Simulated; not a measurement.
**Is this Fe3Si structure stable?**

It was relaxed at this level from a cell as deposited in COD.

Theory: DFT PBE, scalar-relativistic, plane waves, PAW. The final run on the 4-atom cell used 420 eV, a Γ-centred 14×14×14 mesh, 0.10 eV smearing and collinear spin.

```yaml
crystal:
  lattice:
    - [0.00000, 2.80092, 2.80092]
    - [2.80092, 0.00000, 2.80092]
    - [2.80092, 2.80092, 0.00000]
  atoms:
    - { symbol: Fe, position: [0.50000, 0.50000, 0.50000] }
    - { symbol: Fe, position: [0.25000, 0.25000, 0.25000] }
    - { symbol: Fe, position: [0.75000, 0.75000, 0.75000] }
    - { symbol: Si, position: [0.00000, 0.00000, 0.00000] }
```

The zero of energy is the elements' standard structures at the same level; no fitted shifts are applied.

Problem. These tests were run: energy against the elements; phonons at Γ; elastic tensor. What do they show?

Solution.

| test | result |
| --- | --- |
| energy against the elements | −0.32 eV/atom |
| phonons at Γ | lowest optical mode 256 cm⁻¹ |
| elastic tensor | least eigenvalue 102 GPa |

It fails none of these tests. Competing phases weren't compared here. Phonons away from Γ weren't computed.

The magnetic state reached may not be the lowest. The run for the phonons used a 14×14×14 k mesh and Gaussian smearing of 0.20 eV. The run for the elastic tensor used a 14×14×14 k mesh and Gaussian smearing of 0.20 eV. The cell carries site moments Fe 2.5, 1.3 (×2) μB.

Wall time of the runs, where recorded: PBE single point (4 atoms), 25 s; PBE cell relaxation (2 runs, 4 atoms), 94 s to 2.9 min each; PBE phonon run, 20 min; PBE elastic-constant run (4 atoms), 23 min. They ran on one thread of Intel Xeon at 2.5 GHz (Skylake/Cascade Lake). The times give a sense of scale, and aren't a controlled comparison. The hosts were shared, so the times are rough. The program was a development build.
